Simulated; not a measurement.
**RuTe2 (Te2Ru-type): one cell, many starting occupations (series 2)**

Task: map the metastable states of RuTe2 (Te2Ru-type) by varying the start. Cell and atoms stay fixed.

Computed with an electronic-structure code (DFT PBE+U (U_eff = 4 eV on Ru d), plane waves, PAW, unless a step's input says otherwise).

## Step 1: The structure to begin with

Symmetry: Pnnm, No. 58, orthorhombic system. Conventional cell: a = 5.292 Å, b = 6.404 Å, c = 4.012 Å, α = 90.00°, β = 90.00°, γ = 90.00°. Around Te (site symmetry m) lie 3 Ru at 2.62 to 2.64 Å and 1 Te at 2.86 Å. Ru (site symmetry 2/m) is surrounded by 6 Te at 2.62 to 2.64 Å.

Coordinates:

```xyz
6
Lattice="5.2915 0.0000 0.0000 0.0000 6.4043 0.0000 0.0000 0.0000 4.0118" Properties=species:S:1:pos:R:3 pbc="T T T"
Te    1.1541    2.3542    0.0000
Te    4.1374    4.0501    0.0000
Te    3.7998    0.8479    2.0059
Te    1.4917    5.5564    2.0059
Ru    0.0000    0.0000    0.0000
Ru    2.6458    3.2022    2.0059
```

Magnetic order typed: opposed in the cell.

The runs: random orbitals: single harmonics, second filling; random orbitals: fully mixed, first filling; random orbitals: single harmonics, first filling; random orbitals: fully mixed, one electron fewer; random orbitals: drawn by pairs, first filling.

An earlier series on this cell reached its lowest free state from «from atoms, symmetry kept, no search», perhaps among other starts (it ended without moments).

## Step 2: Random orbitals: single harmonics, second filling

File input.yaml:

```yaml
crystal:
  lattice:
    - [5.29150005, 0.0, 0.0]
    - [0.0, 6.40430006, 0.0]
    - [0.0, 0.0, 4.01180004]
  atoms:
    - { symbol: Te, position: [0.2181, 0.3676, 0.0] }
    - { symbol: Te, position: [0.7819, 0.6324, 0.0] }
    - { symbol: Te, position: [0.7181, 0.1324, 0.5] }
    - { symbol: Te, position: [0.2819, 0.8676, 0.5] }
    - { symbol: Ru, position: [0.0, 0.0, 0.0], spin: 0.3 }
    - { symbol: Ru, position: [0.5, 0.5, 0.5], spin: -0.3 }
basis:
  ecutwfc: 420
  ecutrho_ratio: 4
kpoints:
  mp_grid: { grid: [4, 3, 5] }
hamiltonian:
  xc: pbe
  hubbard:
    sites:
      - { site: 4, l: d, u_eff: 4.0, starting_ns: [{ spin: up, occupation_matrix: s4up }, { spin: down, occupation_matrix: s4down }] }
      - { site: 5, l: d, u_eff: 4.0, starting_ns: [{ spin: up, occupation_matrix: s5up }, { spin: down, occupation_matrix: s5down }] }
    occupation_matrices:
      s4up:
        matrix:
          - [0.02, 0.0, 0.0, 0.0, 0.0]
          - [0.0, 0.02, 0.0, 0.0, 0.0]
          - [0.0, 0.0, 0.97, 0.0, 0.0]
          - [0.0, 0.0, 0.0, 0.97, 0.0]
          - [0.0, 0.0, 0.0, 0.0, 0.02]
      s4down:
        matrix:
          - [0.97, 0.0, 0.0, 0.0, 0.0]
          - [0.0, 0.02, 0.0, 0.0, 0.0]
          - [0.0, 0.0, 0.97, 0.0, 0.0]
          - [0.0, 0.0, 0.0, 0.02, 0.0]
          - [0.0, 0.0, 0.0, 0.0, 0.02]
      s5up:
        matrix:
          - [0.02, 0.0, 0.0, 0.0, 0.0]
          - [0.0, 0.02, 0.0, 0.0, 0.0]
          - [0.0, 0.0, 0.97, 0.0, 0.0]
          - [0.0, 0.0, 0.0, 0.97, 0.0]
          - [0.0, 0.0, 0.0, 0.0, 0.02]
      s5down:
        matrix:
          - [0.02, 0.0, 0.0, 0.0, 0.0]
          - [0.0, 0.02, 0.0, 0.0, 0.0]
          - [0.0, 0.0, 0.97, 0.0, 0.0]
          - [0.0, 0.0, 0.0, 0.97, 0.0]
          - [0.0, 0.0, 0.0, 0.0, 0.02]
    ns_hold: until_converged
scf:
  occupations: { method: gaussian, width: 0.05 }
  lower_state_search: "off"
  max_iter: 150
output:
  forces: true
  stress: true
  eigenvalues: true
  populations: true
  hubbard: { sites: [{ site: 4, l: d }, { site: 5, l: d }] }
magnetization:
  spin_polarized: true
```

The typed matrices put 0.97 on the chosen orbitals and 0.02 on the others, and are held until the SCF converges, then released.

On the command line:

```
> dft run input.yaml --threads 4 --pin off --max-ram 6144MiB --backend cpu --events-out ev --progress --plain --runs-dir out
```

Log, shortened:

```text
Warning: crystal.symmetry: narrowed to the stabiliser of the occupation matrices — unitary ops 4 → 4, anti-unitary 4 → 0; lowered by the specified shells (site 4, l: d), (site 5, l: d); largest admitted image defect 8.9e-16, smallest excluded 9.5e-1 — at a splitting's scale: the group the [...]
Warning: RAYON_NUM_THREADS=4 ignored (pool sized by the plan → 4); use --threads N
Te: projections on atomic orbitals take those of the free atom [Kr] 4d10 5s2 5p4, of charge +0.00 (hamiltonian.pseudopotentials.projection_atoms); the dataset's partial waves leave at most 7.8e-6 of an orbital's norm unspanned inside its sphere
Ru: projections on atomic orbitals take those of the free atom [Ar 3d10] 4s2 4p6 4d7 5s1, of charge +0.00 (hamiltonian.pseudopotentials.projection_atoms); the dataset's partial waves leave at most 8.1e-6 of an orbital's norm unspanned inside its sphere
[...]
Pseudopotentials: kind: paw
Pseudopotential: Te, paw, valence charge 16, recommended cutoff 420 eV (normal), Te.paw
Pseudopotential: Ru, paw, valence charge 16, recommended cutoff 420 eV (normal), Ru.paw
Functional definition: PBE
[...]
Crystal: 6 atoms, lattice volume = 135.953 Å³
Basis set: ecut = 420 eV, 2665 PW (Γ), exchange–correlation on 72×90×54 points (8 copies of the dense FFT grid, shifted against one another)
Bands: 58, of which v1, the nominal top of the filled ones, is band 48 counted from 1 (47 counted from 0)
Symmetry: 4 space group operations
Space group: P2/m (ITA 10), of the structure as read, at distance tolerance 5.1e-5 Å
Magnetic group: BNS 58.397 (UNI 495), of the structure as read, at distance tolerance 5.1e-5 Å
k-points: 21 of 60
[...]
Starting moments: Σ|m| = 0.6 μB on 2 of 6 sites
Starting magnetic order: altermagnet, d-wave, planar spin-momentum locking; spin-degenerate planes through Γ normal to [0 1 0], [1 0 0] of the run's lattice
[...]
WARN: the starting moments were not kept: the SCF closed with an absolute magnetisation of 1.9e-5 μB, where they sum to 0.6 μB in size (2 sites). That is at most 0.1 of that sum. Measured as dr2_m measures the in/out step, that magnetisation stands 5.5e-11 eV from none, at or under the [...]
WARN: hamiltonian.hubbard: on 4 of 4 specified blocks the occupation matrix of this SCF's result fails the test of the specified filling. At site 4 ↑ (sites count from 0 in the list of atoms of the cell that this SCF solves) the least filled combination of the orbitals specified full has [...]
  atom   6  Ru    -0.00000000     0.00000000    -0.00000000
[...]
--- Stress (GPa, compression-positive) ---
        3.308853      -0.000000       0.000000
       -0.000001       4.004043       0.000000
        0.000000      -0.000000       4.929241
  P = ⅓ Tr σ = 4.0807 GPa (40.807 kbar)
--- Band table (eV; the first three rows and the last of 42) ---
[...]
Occupation matrices written to <dir>
--- Löwdin populations: 6 sites ---
  site symbol       q [e]    m [muB]
     0     Te     15.7340    -0.0000
     1     Te     15.7340    -0.0000
     2     Te     15.7340    -0.0000
     3     Te     15.7340    -0.0000
     4     Ru     16.3104     0.0000
     5     Ru     16.3104    -0.0000
  spilling = 0.004619 (of n_electrons = 96.000000)
--- Occupation matrices: 2 shells (run DFT+U table (all-electron-ortho-atomic); ε = 4.57e-4) ---
  Ru4 d_4D: site group C2h (2/m)
  Ru4 d_4D up     Tr n = 3.8500  λ = 0.514 0.564 0.908 0.910 0.955  [xz 0.78 Bg(1.00) | xy 0.52 Ag(1.00) | x2-y2 0.72 Ag(1.00) | yz 0.78 Bg(1.00) | z2 0.75 Ag(1.00)]
  Ru4 d_4D dn     Tr n = 3.8500  λ = 0.514 0.564 0.908 0.910 0.955  [xz 0.78 Bg(1.00) | xy 0.52 Ag(1.00) | x2-y2 0.72 Ag(1.00) | yz 0.78 Bg(1.00) | z2 0.75 Ag(1.00)]
  specified occupation → Ru4 d_4D up: matrix, ‖Δ‖_F = 1.3186, Tr Δ = -1.8500, displaced = 1.2774, d_λ = 1.1539; orbital distance = 1.5343
  specified occupation → Ru4 d_4D dn: matrix, ‖Δ‖_F = 1.2969, Tr Δ = -1.8500, displaced = 1.2561, d_λ = 1.1539; orbital distance = 0.9726
  Ru5 d_4D: site group C2h (2/m)
  Ru5 d_4D up     Tr n = 3.8500  λ = 0.514 0.564 0.908 0.910 0.955  [xz 0.78 Bg(1.00) | xy 0.52 Ag(1.00) | x2-y2 0.72 Ag(1.00) | yz 0.78 Bg(1.00) | z2 0.75 Ag(1.00)]
  Ru5 d_4D dn     Tr n = 3.8500  λ = 0.514 0.564 0.908 0.910 0.955  [xz 0.78 Bg(1.00) | xy 0.52 Ag(1.00) | x2-y2 0.72 Ag(1.00) | yz 0.78 Bg(1.00) | z2 0.75 Ag(1.00)]
  specified occupation → Ru5 d_4D up: matrix, ‖Δ‖_F = 1.3186, Tr Δ = -1.8500, displaced = 1.2774, d_λ = 1.1539; orbital distance = 1.5343
  specified occupation → Ru5 d_4D dn: matrix, ‖Δ‖_F = 1.3186, Tr Δ = -1.8500, displaced = 1.2774, d_λ = 1.1539; orbital distance = 1.5343
  Tr n, λ and their labels are of the run-group-symmetrised matrices; stabiliser: 16 of 16 elements of G0×{1,Θ} (closed), max defect 8.0e-6 at τ = 9.7e-5
```

Wall time 24 s (4 threads of Arm Neoverse V2, shared host); peak memory 0.72 GiB.

It ends with a gap on the mesh of 0.72 eV, pressure 4.1 GPa, no moment over 0.05 μB in any sphere, largest force component 0.20 eV/Å, 4 symmetry operations imposed. The program reports that the typed filling wasn't kept.

How the shells are filled (orbitals counted by the eigenvalues of the occupation matrices):

| shell | channel | electrons | over 0.8 | 0.2 to 0.8 | under 0.2 |
| --- | --- | --- | --- | --- | --- |
| Ru 4d (atom 5) | up | 3.85 | 3 | 2 | 0 |
| Ru 4d (atom 5) | down | 3.85 | 3 | 2 | 0 |

## Step 3: Random orbitals: fully mixed, first filling

File input.yaml:

```yaml
crystal:
  lattice:
    - [5.29150005, 0.0, 0.0]
    - [0.0, 6.40430006, 0.0]
    - [0.0, 0.0, 4.01180004]
  atoms:
    - { symbol: Te, position: [0.2181, 0.3676, 0.0] }
    - { symbol: Te, position: [0.7819, 0.6324, 0.0] }
    - { symbol: Te, position: [0.7181, 0.1324, 0.5] }
    - { symbol: Te, position: [0.2819, 0.8676, 0.5] }
    - { symbol: Ru, position: [0.0, 0.0, 0.0], spin: 4.0 }
    - { symbol: Ru, position: [0.5, 0.5, 0.5], spin: -4.0 }
basis:
  ecutwfc: 420
  ecutrho_ratio: 4
kpoints:
  mp_grid: { grid: [4, 3, 5] }
hamiltonian:
  xc: pbe
  hubbard:
    sites:
      - { site: 4, l: d, u_eff: 4.0, starting_ns: [{ spin: up, occupation_matrix: s4up }, { spin: down, occupation_matrix: s4down }] }
      - { site: 5, l: d, u_eff: 4.0, starting_ns: [{ spin: up, occupation_matrix: s5up }, { spin: down, occupation_matrix: s5down }] }
    occupation_matrices:
      s4up:
        matrix:
          - [0.96059, -0.00565, -0.09129, 0.01694, 0.01412]
          - [-0.00565, 0.96661, -0.05478, 0.01016, 0.00847]
          - [-0.09129, -0.05478, 0.08447, 0.16433, 0.13694]
          - [0.01694, 0.01016, 0.16433, 0.93951, -0.02541]
          - [0.01412, 0.00847, 0.13694, -0.02541, 0.94882]
      s4down:
        matrix:
          - [0.02, 0.0, 0.0, 0.0, 0.0]
          - [0.0, 0.02, 0.0, 0.0, 0.0]
          - [0.0, 0.0, 0.02, 0.0, 0.0]
          - [0.0, 0.0, 0.0, 0.02, 0.0]
          - [0.0, 0.0, 0.0, 0.0, 0.02]
      s5up:
        matrix:
          - [0.02, 0.0, 0.0, 0.0, 0.0]
          - [0.0, 0.02, 0.0, 0.0, 0.0]
          - [0.0, 0.0, 0.02, 0.0, 0.0]
          - [0.0, 0.0, 0.0, 0.02, 0.0]
          - [0.0, 0.0, 0.0, 0.0, 0.02]
      s5down:
        matrix:
          - [0.96059, -0.00565, -0.09129, 0.01694, 0.01412]
          - [-0.00565, 0.96661, -0.05478, 0.01016, 0.00847]
          - [-0.09129, -0.05478, 0.08447, 0.16433, 0.13694]
          - [0.01694, 0.01016, 0.16433, 0.93951, -0.02541]
          - [0.01412, 0.00847, 0.13694, -0.02541, 0.94882]
    ns_hold: until_converged
scf:
  occupations: { method: gaussian, width: 0.05 }
  lower_state_search: "off"
  max_iter: 150
output:
  forces: true
  stress: true
  eigenvalues: true
  populations: true
  hubbard: { sites: [{ site: 4, l: d }, { site: 5, l: d }] }
magnetization:
  spin_polarized: true
```

The typed matrices are held until the SCF converges, then released.

On the command line:

```
> dft run input.yaml --threads 4 --pin off --max-ram 6144MiB --backend cpu --events-out ev --progress --plain --runs-dir out
```

Log, shortened:

```text
Warning: crystal.symmetry: narrowed to the stabiliser of the occupation matrices — unitary ops 4 → 2, anti-unitary 4 → 0; lowered by the specified shells (site 4, l: d), (site 5, l: d); largest admitted image defect 4.4e-16, smallest excluded 2.7e-1 — at a splitting's scale: the group the [...]
Warning: RAYON_NUM_THREADS=4 ignored (pool sized by the plan → 4); use --threads N
Te: projections on atomic orbitals take those of the free atom [Kr] 4d10 5s2 5p4, of charge +0.00 (hamiltonian.pseudopotentials.projection_atoms); the dataset's partial waves leave at most 7.8e-6 of an orbital's norm unspanned inside its sphere
Ru: projections on atomic orbitals take those of the free atom [Ar 3d10] 4s2 4p6 4d7 5s1, of charge +0.00 (hamiltonian.pseudopotentials.projection_atoms); the dataset's partial waves leave at most 8.1e-6 of an orbital's norm unspanned inside its sphere
[...]
[... 4 set-up lines as earlier in the session ...]
[...]
Crystal: 6 atoms, lattice volume = 135.953 Å³
Basis set: ecut = 420 eV, 2665 PW (Γ), exchange–correlation on 72×90×54 points (8 copies of the dense FFT grid, shifted against one another)
[...]
WARN: the starting moments were not kept: the SCF closed with an absolute magnetisation of 7.8e-6 μB, where they sum to 8 μB in size (2 sites). That is at most 0.1 of that sum. Measured as dr2_m measures the in/out step, that magnetisation stands 1.0e-11 eV from none, at or under the [...]
WARN: hamiltonian.hubbard: on 4 of 4 specified blocks the occupation matrix of this SCF's result fails the test of the specified filling. At site 4 ↑ (sites count from 0 in the list of atoms of the cell that this SCF solves) the least filled combination of the orbitals specified full has [...]
     5     Ru     16.3104    -0.0000
  spilling = 0.004619 (of n_electrons = 96.000000)
--- Occupation matrices: 2 shells (run DFT+U table (all-electron-ortho-atomic); ε = 4.15e-4) ---
  Ru4 d_4D: site group C2h (2/m)
  Ru4 d_4D up     Tr n = 3.8500  λ = 0.514 0.564 0.908 0.910 0.955  [xz 0.78 Bg(1.00) | xy 0.52 Ag(1.00) | x2-y2 0.72 Ag(1.00) | yz 0.78 Bg(1.00) | z2 0.75 Ag(1.00)]
  Ru4 d_4D dn     Tr n = 3.8500  λ = 0.514 0.564 0.908 0.910 0.955  [xz 0.78 Bg(1.00) | xy 0.52 Ag(1.00) | x2-y2 0.72 Ag(1.00) | yz 0.78 Bg(1.00) | z2 0.75 Ag(1.00)]
  specified occupation → Ru4 d_4D up: matrix, ‖Δ‖_F = 1.0221, Tr Δ = +0.0500, displaced = 0.8668, d_λ = 0.6454; orbital distance = 1.2953
  specified occupation → Ru4 d_4D dn: matrix, ‖Δ‖_F = 1.7302, Tr Δ = -3.7500, displaced = 1.8750, d_λ = 1.7302; orbital distance = 0.0000
  Ru5 d_4D: site group C2h (2/m)
  Ru5 d_4D up     Tr n = 3.8500  λ = 0.514 0.564 0.908 0.910 0.955  [xz 0.78 Bg(1.00) | xy 0.52 Ag(1.00) | x2-y2 0.72 Ag(1.00) | yz 0.78 Bg(1.00) | z2 0.75 Ag(1.00)]
  Ru5 d_4D dn     Tr n = 3.8500  λ = 0.514 0.564 0.908 0.910 0.955  [xz 0.78 Bg(1.00) | xy 0.52 Ag(1.00) | x2-y2 0.72 Ag(1.00) | yz 0.78 Bg(1.00) | z2 0.75 Ag(1.00)]
  specified occupation → Ru5 d_4D up: matrix, ‖Δ‖_F = 1.7302, Tr Δ = -3.7500, displaced = 1.8750, d_λ = 1.7302; orbital distance = 0.0000
  specified occupation → Ru5 d_4D dn: matrix, ‖Δ‖_F = 0.9824, Tr Δ = +0.0500, displaced = 0.8346, d_λ = 0.6454; orbital distance = 1.2192
  Tr n, λ and their labels are of the run-group-symmetrised matrices; stabiliser: 16 of 16 elements of G0×{1,Θ} (closed), max defect 4.3e-6 at τ = 8.8e-5
```

Wall time 36 s (4 threads of Arm Neoverse V2, shared host); peak memory 0.83 GiB.

It ends with a gap on the mesh of 0.72 eV, pressure 4.1 GPa, no moment over 0.05 μB in any sphere, largest force component 0.20 eV/Å, 2 symmetry operations imposed. The program reports that the typed filling wasn't kept.

How the shells are filled (orbitals counted by the eigenvalues of the occupation matrices):

| shell | channel | electrons | over 0.8 | 0.2 to 0.8 | under 0.2 |
| --- | --- | --- | --- | --- | --- |
| Ru 4d (atom 5) | up | 3.85 | 3 | 2 | 0 |
| Ru 4d (atom 5) | down | 3.85 | 3 | 2 | 0 |

## Step 4: Random orbitals: single harmonics, first filling

input.yaml, as its differences from that of step 3:

```diff
@@ -26,7 +26,7 @@
         matrix:
-          - [0.96059, -0.00565, -0.09129, 0.01694, 0.01412]
-          - [-0.00565, 0.96661, -0.05478, 0.01016, 0.00847]
-          - [-0.09129, -0.05478, 0.08447, 0.16433, 0.13694]
-          - [0.01694, 0.01016, 0.16433, 0.93951, -0.02541]
-          - [0.01412, 0.00847, 0.13694, -0.02541, 0.94882]
+          - [0.97, 0.0, 0.0, 0.0, 0.0]
+          - [0.0, 0.97, 0.0, 0.0, 0.0]
+          - [0.0, 0.0, 0.97, 0.0, 0.0]
+          - [0.0, 0.0, 0.0, 0.02, 0.0]
+          - [0.0, 0.0, 0.0, 0.0, 0.97]
       s4down:
@@ -47,8 +47,8 @@
         matrix:
-          - [0.96059, -0.00565, -0.09129, 0.01694, 0.01412]
-          - [-0.00565, 0.96661, -0.05478, 0.01016, 0.00847]
-          - [-0.09129, -0.05478, 0.08447, 0.16433, 0.13694]
-          - [0.01694, 0.01016, 0.16433, 0.93951, -0.02541]
-          - [0.01412, 0.00847, 0.13694, -0.02541, 0.94882]
-    ns_hold: until_converged
+          - [0.02, 0.0, 0.0, 0.0, 0.0]
+          - [0.0, 0.97, 0.0, 0.0, 0.0]
+          - [0.0, 0.0, 0.97, 0.0, 0.0]
+          - [0.0, 0.0, 0.0, 0.97, 0.0]
+          - [0.0, 0.0, 0.0, 0.0, 0.97]
+    ns_hold: { iters: 12 }
 scf:
```

The typed matrices put 0.97 on the chosen orbitals and 0.02 on the others, and are held for 12 cycles.

On the command line:

```
> dft run input.yaml --threads 4 --pin off --max-ram 6144MiB --backend cpu --events-out ev --progress --plain --runs-dir out
```

Log, shortened:

```text
Warning: crystal.symmetry: narrowed to the stabiliser of the occupation matrices — unitary ops 4 → 4, anti-unitary 4 → 0; lowered by the specified shells (site 4, l: d), (site 5, l: d); largest admitted image defect 8.9e-16, smallest excluded 9.5e-1 — at a splitting's scale: the group the [...]
Warning: RAYON_NUM_THREADS=4 ignored (pool sized by the plan → 4); use --threads N
Te: projections on atomic orbitals take those of the free atom [Kr] 4d10 5s2 5p4, of charge +0.00 (hamiltonian.pseudopotentials.projection_atoms); the dataset's partial waves leave at most 7.8e-6 of an orbital's norm unspanned inside its sphere
Ru: projections on atomic orbitals take those of the free atom [Ar 3d10] 4s2 4p6 4d7 5s1, of charge +0.00 (hamiltonian.pseudopotentials.projection_atoms); the dataset's partial waves leave at most 8.1e-6 of an orbital's norm unspanned inside its sphere
[...]
[... 4 set-up lines as earlier in the session ...]
[...]
Crystal: 6 atoms, lattice volume = 135.953 Å³
Basis set: ecut = 420 eV, 2665 PW (Γ), exchange–correlation on 72×90×54 points (8 copies of the dense FFT grid, shifted against one another)
[...]
WARN: the starting moments were not kept: the SCF closed with an absolute magnetisation of 2.3e-5 μB, where they sum to 8 μB in size (2 sites). That is at most 0.1 of that sum. Measured as dr2_m measures the in/out step, that magnetisation stands 6.7e-11 eV from none, at or under the [...]
WARN: hamiltonian.hubbard: on 4 of 4 specified blocks the occupation matrix of this SCF's result fails the test of the specified filling. At site 4 ↑ (sites count from 0 in the list of atoms of the cell that this SCF solves) the least filled combination of the orbitals specified full has [...]
     5     Ru     16.3104    -0.0000
  spilling = 0.004619 (of n_electrons = 96.000000)
--- Occupation matrices: 2 shells (run DFT+U table (all-electron-ortho-atomic); ε = 7.26e-4) ---
  Ru4 d_4D: site group C2h (2/m)
  Ru4 d_4D up     Tr n = 3.8500  λ = 0.514 0.564 0.908 0.910 0.955  [xz 0.78 Bg(1.00) | xy 0.52 Ag(1.00) | x2-y2 0.72 Ag(1.00) | yz 0.78 Bg(1.00) | z2 0.75 Ag(1.00)]
  Ru4 d_4D dn     Tr n = 3.8500  λ = 0.514 0.564 0.908 0.910 0.955  [xz 0.78 Bg(1.00) | xy 0.52 Ag(1.00) | x2-y2 0.72 Ag(1.00) | yz 0.78 Bg(1.00) | z2 0.75 Ag(1.00)]
  specified occupation → Ru4 d_4D up: matrix, ‖Δ‖_F = 1.0071, Tr Δ = +0.0500, displaced = 0.8523, d_λ = 0.6454; orbital distance = 1.4142
  specified occupation → Ru4 d_4D dn: matrix, ‖Δ‖_F = 1.7302, Tr Δ = -3.7500, displaced = 1.8750, d_λ = 1.7302; orbital distance = 0.0000
  Ru5 d_4D: site group C2h (2/m)
  Ru5 d_4D up     Tr n = 3.8500  λ = 0.514 0.564 0.908 0.910 0.955  [xz 0.78 Bg(1.00) | xy 0.52 Ag(1.00) | x2-y2 0.72 Ag(1.00) | yz 0.78 Bg(1.00) | z2 0.75 Ag(1.00)]
  Ru5 d_4D dn     Tr n = 3.8500  λ = 0.514 0.564 0.908 0.910 0.955  [xz 0.78 Bg(1.00) | xy 0.52 Ag(1.00) | x2-y2 0.72 Ag(1.00) | yz 0.78 Bg(1.00) | z2 0.75 Ag(1.00)]
  specified occupation → Ru5 d_4D up: matrix, ‖Δ‖_F = 1.7302, Tr Δ = -3.7500, displaced = 1.8750, d_λ = 1.7302; orbital distance = 0.0000
  specified occupation → Ru5 d_4D dn: matrix, ‖Δ‖_F = 1.0350, Tr Δ = +0.0500, displaced = 0.8875, d_λ = 0.6454; orbital distance = 1.4142
  Tr n, λ and their labels are of the run-group-symmetrised matrices; stabiliser: 16 of 16 elements of G0×{1,Θ} (closed), max defect 8.8e-6 at τ = 1.5e-4
```

Wall time 18 s (4 threads of Arm Neoverse V2, shared host); peak memory 0.73 GiB.

Result: a gap on the mesh of 0.72 eV, pressure 4.1 GPa, no moment over 0.05 μB in any sphere, largest force component 0.20 eV/Å, 4 symmetry operations imposed. The program reports that the typed filling wasn't kept.

How the shells are filled (orbitals counted by the eigenvalues of the occupation matrices):

| shell | channel | electrons | over 0.8 | 0.2 to 0.8 | under 0.2 |
| --- | --- | --- | --- | --- | --- |
| Ru 4d (atom 5) | up | 3.85 | 3 | 2 | 0 |
| Ru 4d (atom 5) | down | 3.85 | 3 | 2 | 0 |

[end of part 1 of 2]
